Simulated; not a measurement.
## MnSe under compression and expansion

```cif
data_structure
_symmetry_space_group_name_H-M 'F-43m'
_symmetry_Int_Tables_number 216
_cell_length_a 5.9211
_cell_length_b 5.9211
_cell_length_c 5.9211
_cell_angle_alpha 90.000
_cell_angle_beta 90.000
_cell_angle_gamma 90.000
_cell_volume 207.59
loop_
_atom_site_label
_atom_site_type_symbol
_atom_site_symmetry_multiplicity
_atom_site_Wyckoff_symbol
_atom_site_fract_x
_atom_site_fract_y
_atom_site_fract_z
_atom_site_occupancy
Mn1 Mn 4 a 0.00000 0.00000 0.00000 1
Se1 Se 4 c 0.25000 0.25000 0.25000 1
```

The runs use the primitive cell with vectors (0.000, 2.961, 2.961), (2.961, 0.000, 2.961), (2.961, 2.961, 0.000) Å, to which the k mesh refers.

Structure from Materials Project entry mp-2293 (possibly hypothetical), not relaxed further.

Other magnetic orders may lie lower; this is the state that the run reached.

Methods: DFT, LDA, all-electron LAPW, scalar-relativistic; DFT, LDA, PAW with the program's default frozen-core files, scalar-relativistic.

For LAPW: a Γ-centred 10×10×10 k mesh, Fermi–Dirac smearing of 0.08 eV, basis error target 0.5 meV/atom, spin-polarised from start moments Mn1 4 μB. PAW takes a cutoff of 420 eV at this cell (files made with PBE, cores remade for this functional). The runs share mesh, smearing and spin set-up. Plane-wave (PAW) pressures include the program's estimate of the Pulay term.

The cell above is scaled evenly, with fractional coordinates and shape held.

```tsv
V/V(cell)	V (Å³/atom)	P, LAPW (GPa)	P, PAW (GPa)	moment, LAPW (μB)
0.9600	24.911	-3.70	-3.70	4.79
0.9800	25.430	-4.33	-4.34	4.84
1.0000	25.949	-4.95	-4.96	4.88
1.0200	26.467	-5.55	-5.56	4.91
1.0400	26.986	?	?	?
```

Q: Fill in the row V/V(cell) = 1.0400.

A: P, LAPW (GPa) = -6.12, P, PAW (GPa) = -6.13, moment, LAPW (μB) = 4.93.

Run times: 10 timed runs behind this (inputs of 2 atoms) took 13 to 95 s of wall time each (median 49 s), on one thread (processor not recorded). Launch command: `dft run input.yaml --threads 1 --pin off --max-ram 3072MiB --backend cpu --events-out ev --progress --plain --runs-dir out`. The program was a development build.
